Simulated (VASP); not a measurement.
# ZnSe: how does this run end? (deformation potentials)

ZnSe, F-43m (no. 216), 2 atoms in the cell. LDA, deformation potentials by finite strains; PAW potentials Se, Zn (LDA set).

INCAR.step1:
```
SYSTEM = ZnSe
  ALGO = Normal
  EDIFF = 1E-8
  EDIFFG = -0.001
  EFERMI = MIDGAP
  ENCUT = 360
  GGA = CA
  IBRION = 2
  ISIF = 3
  ISMEAR = 0
  LASPH = .TRUE.
  LCHARG = .FALSE.
  LREAL = .FALSE.
  LWAVE = .FALSE.
  NELM = 100
  NSW = 60
  PREC = Accurate
  SIGMA = 0.01
```

INCAR.step2, as INCAR.step1 but for:
```
- EDIFFG = -0.001
- IBRION = 2
- ISIF = 3
- NSW = 60
+ ISYM = 0
+ NBANDS = 17
```

INCAR.step3, as INCAR.step2 but for:
```
- ISYM = 0
+ ICORELEVEL = 1
```

KPOINTS.step1:
```
k-points
0
Gamma
  9 9 9
```

KPOINTS.step2:
```
k-points
0
Gamma
  10 10 10
```

KPOINTS.step3:
```
Automatic mesh
0
Gamma
  7 7 7
  0 0 0
```

KPOINTS_OPT:
```
Gamma, valence top, conduction bottom
3
Reciprocal
 0.0000000000  0.0000000000  0.0000000000 1
 0.0000000000  0.0000000000  0.0000000000 1
 0.0000000000  0.0000000000  0.0000000000 1
```

POSCAR.step1:
```
ZnSe
1.0
    0.0000000000      2.8338000000      2.8338000000
    2.8338000000      0.0000000000      2.8338000000
    2.8338000000      2.8338000000      0.0000000000
Se Zn
1 1
Direct
    0.7500000000      0.7500000000      0.7500000000
    0.0000000000      0.0000000000      0.0000000000
```

POSCAR.step2:
```
Se Zn
 1.0000000000000000
     0.0000000000000000    2.7848319085696480    2.7848319085696480
     2.7848319085696480   -0.0000000000000000    2.7848319085696480
     2.7848319085696480    2.7848319085696480    0.0000000000000000
 Se  Zn
   1   1
Direct
  0.7500000000000000  0.7500000000000000  0.7500000000000000
  0.0000000000000000  0.0000000000000000 -0.0000000000000000
```

POSCAR.step3:
```
Se Zn
 1.0000000000000000
     0.0000000000000000    2.7848133430854758    2.7848133430854758
     2.7848133430854758   -0.0000000000000000    2.7848133430854758
     2.7848133430854758    2.7848133430854758    0.0000000000000000
 Se  Zn
   1   1
Direct
  0.7500000000000000  0.7500000000000000  0.7500000000000000
  0.0000000000000000  0.0000000000000000 -0.0000000000000000
```

POSCAR.step4:
```
Se Zn
 1.0000000000000000
     0.0000000000000000    2.7848504741775906    2.7848504741775906
     2.7848504741775906   -0.0000000000000000    2.7848504741775906
     2.7848504741775906    2.7848504741775906    0.0000000000000000
 Se  Zn
   1   1
Direct
  0.7499999999999999  0.7499999999999999  0.7500000000000002
  0.0000000000000000  0.0000000000000000 -0.0000000000000000
```

POSCAR.step5:
```
Se Zn
 1.0000000000000000
     0.0000000000000000    2.7848504741157054    2.7847947774775337
     2.7848504741157054    0.0000000000000000    2.7847947774775337
     2.7848504741157054    2.7848504741157054    0.0000000000000000
 Se  Zn
   1   1
Direct
  0.7499999999999999  0.7499999999999999  0.7500000000000006
  0.0000000000000000  0.0000000000000000 -0.0000000000000000
```

POSCAR.step6:
```
Se Zn
 1.0000000000000000
     0.0000000000000000    2.7848133430235906    2.7848690396617624
     2.7848133430235906    0.0000000000000000    2.7848690396617624
     2.7848133430235906    2.7848133430235906    0.0000000000000000
 Se  Zn
   1   1
Direct
  0.7500000000000000  0.7500000000000000  0.7499999999999998
  0.0000000000000000 -0.0000000000000000  0.0000000000000000
```

Commands (each step's output is kept before the next begins):
```
cat potpaw_LDA.64/Se/POTCAR potpaw_LDA.64/Zn/POTCAR > POTCAR
cp INCAR.step1 INCAR
cp KPOINTS.step1 KPOINTS
cp POSCAR.step1 POSCAR
mpirun -np 2 vasp_std > vasp.out
cp CONTCAR POSCAR
cp INCAR.step2 INCAR
cp KPOINTS.step2 KPOINTS
cp POSCAR.step2 POSCAR
mpirun -np 2 vasp_std > vasp.out
cp INCAR.step3 INCAR
cp KPOINTS.step3 KPOINTS
cp POSCAR.step3 POSCAR
mpirun -np 2 vasp_std > vasp.out
cp POSCAR.step4 POSCAR
mpirun -np 2 vasp_std > vasp.out
cp POSCAR.step5 POSCAR
mpirun -np 2 vasp_std > vasp.out
cp POSCAR.step6 POSCAR
mpirun -np 2 vasp_std > vasp.out
```

## Answer

The run ends normally, but its results are wrong: gap deformation potential per relative change of volume -2.500 in place of -4.225 eV; valence deformation potential b -1.667 in place of -1.295 eV.

Cause: strain step below the numerical noise.

Step (strain; for the hydrostatic kind the relative change of volume): 2e-5 becomes 0.01.

Changes that mend it:
```
(POSCAR.step3)
-     0.0000000000000000    2.7848133430854758    2.7848133430854758
-     2.7848133430854758   -0.0000000000000000    2.7848133430854758
-     2.7848133430854758    2.7848133430854758    0.0000000000000000
+     0.0000000000000000    2.7755645896534586    2.7755645896534586
+     2.7755645896534586   -0.0000000000000000    2.7755645896534586
+     2.7755645896534586    2.7755645896534586    0.0000000000000000
-  0.7500000000000000  0.7500000000000000  0.7500000000000000
+  0.7499999999999998  0.7499999999999998  0.7500000000000004
(POSCAR.step4)
-     0.0000000000000000    2.7848504741775906    2.7848504741775906
-     2.7848504741775906   -0.0000000000000000    2.7848504741775906
-     2.7848504741775906    2.7848504741775906    0.0000000000000000
+     0.0000000000000000    2.7941301700912495    2.7941301700912495
+     2.7941301700912495   -0.0000000000000000    2.7941301700912495
+     2.7941301700912495    2.7941301700912495    0.0000000000000000
-  0.7499999999999999  0.7499999999999999  0.7500000000000002
+  0.7500000000000000  0.7500000000000000  0.7500000000000000
(POSCAR.step5)
-     0.0000000000000000    2.7848504741157054    2.7847947774775337
-     2.7848504741157054    0.0000000000000000    2.7847947774775337
-     2.7848504741157054    2.7848504741157054    0.0000000000000000
+     0.0000000000000000    2.7941146815982139    2.7662663625125168
+     2.7941146815982139    0.0000000000000000    2.7662663625125168
+     2.7941146815982139    2.7941146815982139    0.0000000000000000
-  0.7499999999999999  0.7499999999999999  0.7500000000000006
+  0.7499999999999998  0.7499999999999998  0.7500000000000003
(POSCAR.step6)
-     0.0000000000000000    2.7848133430235906    2.7848690396617624
-     2.7848133430235906    0.0000000000000000    2.7848690396617624
-     2.7848133430235906    2.7848133430235906    0.0000000000000000
+     0.0000000000000000    2.7755491355410826    2.8033974546267788
+     2.7755491355410826    0.0000000000000000    2.8033974546267788
+     2.7755491355410826    2.7755491355410826    0.0000000000000000
-  0.7500000000000000  0.7500000000000000  0.7499999999999998
+  0.7499999999999998  0.7500000000000001  0.7500000000000002
```

The working inputs serve as the yardstick here. Their own meshes and cutoffs needn't be converged.

Cost: 3 timed runs behind this (inputs of 2 atoms) took 60 s to 18 min of wall time each, on 2 MPI ranks of Intel Xeon 6975P-C (Granite Rapids). For example: LDA relaxation, 18 min. The hosts were shared with other jobs.
